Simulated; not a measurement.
**Replacing Ge in EuAl2Ge2**

Method: PBE, scalar-relativistic; spin polarisation where moments were expected; PAW, 420 eV, Gaussian smearing of 0.05 eV.

EuAl2Ge2 was relaxed to zero pressure in the COD cell structure.

Symmetry: P-3m1, No. 164, trigonal system. Conventional cell: a = 4.257 Å, b = 4.257 Å, c = 7.117 Å, α = 90.00°, β = 90.00°, γ = 120.00°. Eu (site symmetry -3m) has 6 Ge at 3.09 Å as nearest neighbours. Al (site symmetry 3m) has 4 Ge at 2.57 to 2.63 Å as nearest neighbours. Ge (site symmetry 3m) has 4 Al at 2.57 to 2.63 Å as nearest neighbours. Neighbours are those within 15 % of a site's shortest distance, so a longer bond may be listed from one end only.

Results for EuAl2Ge2: a (Å) 4.257, c (Å) 7.117, V (Å³/atom) 22.34, shortest unlike bond (Å) 2.57, gap (eV) metal, largest moment (μB) 6.71, moments parallel, B0 (GPa) 56, E_f (eV/atom) -0.44.

**Question.** All Ge is replaced by Si and the cell relaxed again in the same space group. What comes out?

**Answer.** EuAl2Si2: a (Å) 4.194, c (Å) 7.009, V (Å³/atom) 21.35, shortest unlike bond (Å) 2.52, gap (eV) metal, largest moment (μB) 6.67, moments parallel, B0 (GPa) 62, E_f (eV/atom) -0.37.

The volume changes by −4.4 %, or −1.5 % in mean length, and the shortest unlike bond by -0.05 Å. The bulk modulus goes from 56.2 to 61.5 GPa, as V^−2.0: with like bonding the larger cell is the softer. The formation energy moves by 0.07 eV/atom, so EuAl2Ge2 is the more strongly bound against its own elements.

The magnetic order is the one that the runs kept or chose among a few; it needn't be the lowest. Without a U the 4f levels of Eu lie too near the Fermi level, which narrows or closes gaps and makes cells with divalent Eu too short. The heavy elements are treated without spin–orbit coupling. E_f is the formation energy from the elements run alike, at 0 K, without zero-point energy; it is good to about 0.01 eV/atom as a calculation, less where an element has an open f shell.

All runs used the PAW datasets of the set soft_2.

Run times: 16 of the runs behind this (inputs of 5 atoms) took 8.8 to 35 s of wall time each (median 19 s), on 4 threads of Arm Neoverse V2. Launch command: `dft run input.yaml --threads 4 --pin off --max-ram 7168MiB --backend cpu --events-out ev --progress --plain --runs-dir out`. The hosts were shared with other jobs. The program was a development build.
